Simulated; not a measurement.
# AlCr2: eigenvalues along the path

```
CELL_PARAMETERS angstrom
-1.46539 1.46539 4.31284
1.46539 -1.46539 4.31284
1.46539 1.46539 -4.31284
ATOMIC_POSITIONS crystal
Al 0.00000 0.00000 0.00000
Cr 0.31549 0.31549 0.00000
Cr 0.68451 0.68451 0.00000
```

Atoms are numbered in the order listed.

The cell is the one relaxed in the Materials Project (mp-1699), not relaxed further here; entries there can be hypothetical.

Spin polarisation is left out, and whether a magnetic state lies lower isn't shown here.

Method: DFT, PBEsol, all-electron LAPW, scalar-relativistic.

Settings: a Γ-centred 16×16×16 k mesh, Fermi–Dirac smearing of 0.05 eV, basis error target 1 meV/atom, no spin polarisation.

Path points, in fractions of the reciprocal vectors: Γ (0.000, 0.000, 0.000), X (0.000, 0.000, 0.500), P (0.250, 0.250, 0.250), N (0.000, 0.500, 0.000), M (0.500, 0.500, -0.500), S (0.279, 0.721, -0.279), S0 (-0.279, 0.279, 0.279). Levels in eV from the Fermi level; bands 13 to 22, counted from the lowest band of the run. The gap is zero.

```
# k(1/Å) point b13 b14 b15 b16 b17 b18 b19 b20 b21 b22
0.000 Γ -9.56 -4.00 -3.36 -2.28 -0.67 -0.03 -0.03 0.19 0.19 0.28
0.108 - -9.51 -3.98 -3.34 -2.28 -0.76 -0.13 -0.04 -0.03 0.28 0.58
0.217 - -9.37 -3.93 -3.27 -2.26 -0.94 -0.50 -0.07 -0.04 0.49 0.89
0.325 - -9.14 -3.83 -3.15 -2.25 -1.12 -0.87 -0.15 -0.06 0.70 1.16
0.433 - -8.82 -3.69 -2.99 -2.26 -1.24 -1.23 -0.31 -0.08 0.85 1.38
0.541 - -8.43 -3.51 -2.79 -2.29 -1.57 -1.28 -0.54 -0.10 0.91 1.55
0.650 - -7.96 -3.28 -2.56 -2.33 -1.89 -1.27 -0.85 -0.12 0.85 1.67
0.758 - -7.44 -3.03 -2.33 -2.30 -2.18 -1.23 -1.19 -0.11 0.69 1.73
0.866 - -6.88 -2.78 -2.44 -2.28 -2.04 -1.50 -1.23 -0.07 0.47 1.76
0.975 - -6.30 -2.66 -2.63 -2.15 -1.80 -1.66 -1.29 0.04 0.23 1.72
1.083 - -5.73 -2.85 -2.70 -1.94 -1.60 -1.54 -1.46 0.04 0.23 1.64
1.191 - -5.18 -2.99 -2.88 -1.76 -1.62 -1.47 -1.25 -0.10 0.53 1.53
1.299 - -4.69 -3.10 -3.04 -2.07 -1.39 -1.28 -0.94 -0.21 0.93 1.40
1.408 - -4.31 -3.16 -3.15 -2.37 -1.35 -0.93 -0.70 -0.33 1.28 1.36
1.516 X -4.15 -3.19 -3.18 -2.50 -1.34 -0.74 -0.60 -0.43 1.23 1.63
1.542 - -4.15 -3.19 -3.18 -2.50 -1.34 -0.78 -0.56 -0.43 1.23 1.63
1.568 - -4.15 -3.20 -3.17 -2.51 -1.34 -0.84 -0.48 -0.42 1.23 1.63
1.594 - -4.14 -3.21 -3.16 -2.52 -1.34 -0.90 -0.42 -0.39 1.23 1.63
1.620 - -4.14 -3.22 -3.15 -2.54 -1.34 -0.95 -0.41 -0.29 1.23 1.63
1.646 - -4.13 -3.24 -3.14 -2.56 -1.33 -1.00 -0.40 -0.19 1.22 1.63
1.672 - -4.11 -3.26 -3.12 -2.59 -1.33 -1.05 -0.39 -0.08 1.22 1.63
1.698 - -4.10 -3.28 -3.10 -2.62 -1.33 -1.09 -0.38 0.04 1.22 1.63
1.724 - -4.09 -3.31 -3.08 -2.66 -1.32 -1.13 -0.37 0.16 1.22 1.63
1.750 - -4.07 -3.33 -3.05 -2.69 -1.31 -1.16 -0.36 0.28 1.22 1.63
1.776 - -4.06 -3.35 -3.02 -2.73 -1.31 -1.19 -0.35 0.41 1.22 1.51
1.802 - -4.05 -3.37 -2.99 -2.77 -1.30 -1.21 -0.34 0.54 1.22 1.37
1.828 - -4.04 -3.38 -2.96 -2.81 -1.29 -1.23 -0.33 0.68 1.22 1.23
1.854 - -4.03 -3.39 -2.92 -2.85 -1.28 -1.25 -0.33 0.81 1.09 1.22
1.880 P -4.03 -3.39 -2.88 -2.88 -1.26 -1.26 -0.33 0.95 0.95 1.22
1.957 - -4.08 -3.42 -2.86 -2.85 -1.29 -1.26 -0.35 0.81 0.92 1.26
2.033 - -4.19 -3.50 -2.79 -2.77 -1.37 -1.27 -0.41 0.54 0.85 1.29
2.110 - -4.35 -3.60 -2.72 -2.66 -1.46 -1.29 -0.50 0.29 0.76 1.31
2.186 - -4.53 -3.73 -2.67 -2.56 -1.53 -1.35 -0.61 0.09 0.68 1.32
2.263 - -4.71 -3.87 -2.65 -2.48 -1.55 -1.45 -0.73 -0.01 0.61 1.33
2.340 - -4.90 -4.04 -2.66 -2.44 -1.57 -1.50 -0.86 0.00 0.56 1.34
2.416 - -5.07 -4.21 -2.68 -2.48 -1.67 -1.42 -0.99 0.08 0.53 1.34
2.493 - -5.23 -4.39 -2.70 -2.61 -1.69 -1.33 -1.11 0.22 0.53 1.35
2.569 - -5.37 -4.56 -2.77 -2.71 -1.67 -1.28 -1.18 0.37 0.58 1.37
2.646 - -5.49 -4.71 -2.94 -2.72 -1.63 -1.35 -1.14 0.52 0.69 1.41
2.722 - -5.59 -4.83 -3.09 -2.71 -1.58 -1.43 -1.09 0.65 0.84 1.47
2.799 - -5.65 -4.93 -3.20 -2.70 -1.55 -1.49 -1.06 0.74 1.02 1.56
2.876 - -5.70 -4.99 -3.26 -2.70 -1.53 -1.52 -1.05 0.78 1.21 1.64
2.952 N -5.71 -5.01 -3.29 -2.70 -1.54 -1.51 -1.05 0.80 1.31 1.68
3.033 - -5.93 -4.81 -3.32 -2.64 -1.59 -1.44 -1.07 0.77 1.33 1.68
3.114 - -6.32 -4.48 -3.39 -2.53 -1.64 -1.33 -1.14 0.71 1.40 1.68
3.195 - -6.75 -4.18 -3.44 -2.41 -1.65 -1.23 -1.21 0.63 1.47 1.68
3.276 - -7.18 -3.98 -3.40 -2.34 -1.64 -1.29 -1.07 0.54 1.52 1.71
3.356 - -7.59 -3.91 -3.26 -2.34 -1.61 -1.31 -0.93 0.44 1.50 1.61
3.437 - -7.97 -3.91 -3.08 -2.39 -1.55 -1.28 -0.78 0.35 1.46 1.48
3.518 - -8.32 -3.93 -2.98 -2.43 -1.47 -1.20 -0.63 0.27 1.32 1.39
3.599 - -8.64 -3.94 -3.00 -2.39 -1.37 -1.09 -0.48 0.20 1.15 1.31
3.680 - -8.91 -3.96 -3.08 -2.34 -1.25 -0.94 -0.35 0.13 0.96 1.20
3.761 - -9.14 -3.97 -3.18 -2.30 -1.12 -0.75 -0.24 0.07 0.76 1.07
3.842 - -9.32 -3.98 -3.26 -2.28 -0.97 -0.52 -0.15 0.03 0.57 0.90
3.922 - -9.45 -3.99 -3.32 -2.28 -0.83 -0.28 -0.09 0.00 0.39 0.70
4.003 - -9.53 -4.00 -3.35 -2.28 -0.71 -0.04 -0.04 0.00 0.25 0.48
4.084 Γ -9.56 -4.00 -3.36 -2.28 -0.67 -0.03 -0.03 0.19 0.19 0.28
4.136 - -9.54 -4.03 -3.37 -2.29 -0.67 -0.04 -0.04 0.21 0.21 0.29
4.188 - -9.51 -4.10 -3.37 -2.30 -0.66 -0.07 -0.07 0.25 0.25 0.30
4.240 - -9.46 -4.22 -3.39 -2.33 -0.66 -0.11 -0.11 0.31 0.31 0.33
4.292 - -9.39 -4.38 -3.40 -2.36 -0.66 -0.15 -0.15 0.37 0.37 0.37
4.344 - -9.29 -4.58 -3.42 -2.39 -0.66 -0.19 -0.19 0.41 0.44 0.44
4.396 - -9.18 -4.81 -3.45 -2.43 -0.65 -0.22 -0.22 0.46 0.51 0.51
4.448 - -9.05 -5.05 -3.47 -2.47 -0.65 -0.25 -0.25 0.51 0.57 0.57
4.500 - -8.91 -5.31 -3.49 -2.50 -0.64 -0.28 -0.28 0.56 0.64 0.64
4.552 - -8.76 -5.57 -3.51 -2.53 -0.64 -0.30 -0.30 0.60 0.70 0.70
4.605 - -8.60 -5.82 -3.53 -2.56 -0.64 -0.32 -0.32 0.65 0.76 0.76
4.657 - -8.44 -6.05 -3.54 -2.58 -0.63 -0.33 -0.33 0.68 0.80 0.80
4.709 - -8.30 -6.25 -3.56 -2.60 -0.63 -0.34 -0.34 0.71 0.83 0.83
4.761 - -8.20 -6.38 -3.56 -2.61 -0.63 -0.35 -0.35 0.72 0.85 0.85
4.813 M -8.17 -6.43 -3.56 -2.61 -0.63 -0.35 -0.35 0.73 0.86 0.86
4.880 - -8.15 -6.41 -3.56 -2.60 -0.65 -0.35 -0.35 0.61 0.89 0.89
4.948 - -8.11 -6.35 -3.53 -2.59 -0.72 -0.37 -0.34 0.40 0.93 0.96
5.016 - -8.05 -6.25 -3.49 -2.58 -0.81 -0.40 -0.33 0.15 0.97 1.06
5.084 - -7.95 -6.11 -3.44 -2.56 -0.91 -0.45 -0.31 -0.11 1.01 1.19
5.151 - -7.84 -5.94 -3.37 -2.54 -1.02 -0.51 -0.38 -0.29 1.07 1.33
5.219 - -7.69 -5.73 -3.31 -2.53 -1.13 -0.64 -0.58 -0.25 1.13 1.46
5.287 - -7.53 -5.49 -3.26 -2.52 -1.24 -0.91 -0.68 -0.20 1.20 1.60
5.354 - -7.34 -5.22 -3.24 -2.52 -1.33 -1.16 -0.78 -0.13 1.27 1.72
5.422 - -7.13 -4.94 -3.29 -2.50 -1.40 -1.40 -0.90 -0.04 1.35 1.83
5.490 - -6.91 -4.63 -3.42 -2.44 -1.63 -1.46 -1.02 0.08 1.43 1.82
5.558 - -6.67 -4.32 -3.64 -2.36 -1.84 -1.51 -1.14 0.22 1.51 1.78
5.625 - -6.41 -4.01 -3.93 -2.25 -2.03 -1.53 -1.26 0.38 1.60 1.70
5.693 - -6.15 -4.26 -3.73 -2.18 -2.12 -1.54 -1.36 0.56 1.60 1.70
5.761 S -5.90 -4.61 -3.50 -2.28 -1.99 -1.52 -1.46 0.75 1.49 1.80
5.816 - -5.85 -4.70 -3.45 -2.34 -1.89 -1.52 -1.48 0.80 1.46 1.77
5.871 - -5.81 -4.78 -3.40 -2.43 -1.73 -1.52 -1.50 0.84 1.41 1.74
5.926 - -5.77 -4.86 -3.36 -2.52 -1.54 -1.53 -1.50 0.86 1.36 1.72
5.981 - -5.74 -4.92 -3.33 -2.59 -1.53 -1.51 -1.36 0.86 1.33 1.70
6.036 - -5.73 -4.97 -3.31 -2.65 -1.54 -1.51 -1.20 0.84 1.31 1.69
6.091 - -5.71 -4.99 -3.29 -2.68 -1.54 -1.51 -1.09 0.81 1.31 1.68
6.145 - -5.71 -5.01 -3.29 -2.70 -1.54 -1.51 -1.05 0.80 1.31 1.68
6.200 - -5.71 -4.99 -3.29 -2.68 -1.54 -1.51 -1.09 0.81 1.31 1.68
6.255 - -5.73 -4.97 -3.31 -2.65 -1.54 -1.51 -1.20 0.84 1.31 1.69
6.310 - -5.74 -4.92 -3.33 -2.59 -1.53 -1.51 -1.36 0.86 1.33 1.70
6.365 - -5.77 -4.86 -3.36 -2.52 -1.54 -1.53 -1.50 0.86 1.36 1.72
6.420 - -5.81 -4.78 -3.40 -2.43 -1.73 -1.52 -1.50 0.84 1.41 1.74
6.475 - -5.85 -4.70 -3.45 -2.34 -1.89 -1.52 -1.48 0.80 1.46 1.77
6.530 S0 -5.90 -4.61 -3.50 -2.28 -1.99 -1.52 -1.46 0.75 1.49 1.80
6.616 - -5.71 -4.94 -3.33 -2.32 -1.81 -1.56 -1.48 1.01 1.34 1.81
6.701 - -5.94 -4.84 -3.30 -2.26 -1.64 -1.63 -1.40 1.18 1.25 1.84
6.786 - -6.40 -4.51 -3.36 -2.20 -1.69 -1.46 -1.30 1.02 1.43 1.81
6.872 - -6.88 -4.13 -3.44 -2.20 -1.71 -1.31 -1.18 0.85 1.49 1.75
6.957 - -7.34 -3.74 -3.53 -2.28 -1.69 -1.20 -1.04 0.69 1.49 1.66
7.043 - -7.78 -3.61 -3.37 -2.41 -1.65 -1.13 -0.88 0.54 1.46 1.55
7.128 - -8.18 -3.68 -3.01 -2.59 -1.57 -1.09 -0.72 0.41 1.40 1.42
7.213 - -8.53 -3.74 -2.77 -2.71 -1.47 -1.05 -0.56 0.29 1.23 1.35
7.299 - -8.84 -3.80 -2.95 -2.47 -1.34 -0.98 -0.41 0.19 1.03 1.26
7.384 - -9.09 -3.86 -3.10 -2.34 -1.19 -0.83 -0.28 0.11 0.83 1.13
7.470 - -9.29 -3.91 -3.22 -2.28 -1.03 -0.61 -0.17 0.05 0.61 0.96
7.555 - -9.44 -3.96 -3.30 -2.27 -0.86 -0.34 -0.09 0.00 0.41 0.75
7.640 - -9.53 -3.99 -3.35 -2.28 -0.73 -0.05 -0.04 -0.02 0.25 0.51
7.726 Γ -9.56 -4.00 -3.36 -2.28 -0.67 -0.03 -0.03 0.19 0.19 0.28
```

The run behind this (3 atoms in its input) needed 2.2 min of wall time on one thread (processor not recorded). Launch command: `dft run input.yaml --threads 1 --pin off --max-ram 4096MiB --backend cpu --events-out ev --progress --plain --runs-dir out`. The program was a development build.
